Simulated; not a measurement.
## Deforming SnAs

```
CELL_PARAMETERS angstrom
0.00000 2.84050 2.84050
2.84050 0.00000 2.84050
2.84050 2.84050 0.00000
ATOMIC_POSITIONS crystal
Sn 0.00000 0.00000 0.00000
As 0.50000 0.50000 0.50000
```

Atom numbers follow the list: Sn1, As2.

The cell is COD entry 9008723, as deposited and not checked against the literature; nothing was relaxed. It differs from other determinations.

Spin–orbit coupling is left out, though it moves levels of the heavy atoms by tenths of an eV or more.

All numbers below come from DFT, PBE, all-electron LAPW, scalar-relativistic.

The runs use a Γ-centred 11×11×11 k mesh, Fermi–Dirac smearing of 0.05 eV, basis error target 0.5 meV/atom, no spin polarisation.

The unchanged cell is at 4.75 GPa, so energy changes include a term −P ΔV where the volume moves.

In a metal, stresses and small energies carry noise from the k mesh.

x, y and z are the Cartesian axes of the cell as listed; fractional coordinates follow a strain, and an engineering shear is twice the off-diagonal strain component.

Question: One change gave: energy change +14 meV/atom; stress change (xx, yy, zz, yz, xz, xy) 2.50, 2.50, -4.07, 0.00, 0.00, 0.00 GPa, compression positive. Which change was it?
A. z strained by +3 % at fixed volume
B. atom 1 (Sn) moved by (0.0000, 0.0000, 0.1200) Å
C. x and y strained by +1.5 %, z held

Answer: A. For x and y strained by +1.5 %, z held: energy change -14 meV/atom; stress change (xx, yy, zz, yz, xz, xy) -3.05, -3.05, -0.95, 0.00, 0.00, 0.00 GPa, compression positive. For atom 1 (Sn) moved by (0.0000, 0.0000, 0.1200) Å: energy change +8 meV/atom; stress change (xx, yy, zz, yz, xz, xy) -0.32, -0.32, 1.79, 0.00, 0.00, 0.00 GPa, compression positive; change of the force on Sn1 (0.000, 0.000, -0.275) eV/Å.

Question: What force constant does this one finite step give for Sn1 along its displacement (all its periodic images move with it)?

Answer: k = −ΔF·u/|u|² = 2.29 eV/Å², so the force pulls the atom back.

Run times: 4 timed runs behind this (inputs of 2 atoms) needed 20 to 32 s of wall time each, on one thread of Intel Xeon Platinum 8559C (Emerald Rapids), where recorded. Launch command: `dft run input.yaml --threads 1 --pin off --max-ram 2048MiB --backend cpu --events-out ev --progress --plain --runs-dir out`. Some hosts were shared, and the program was a development build.
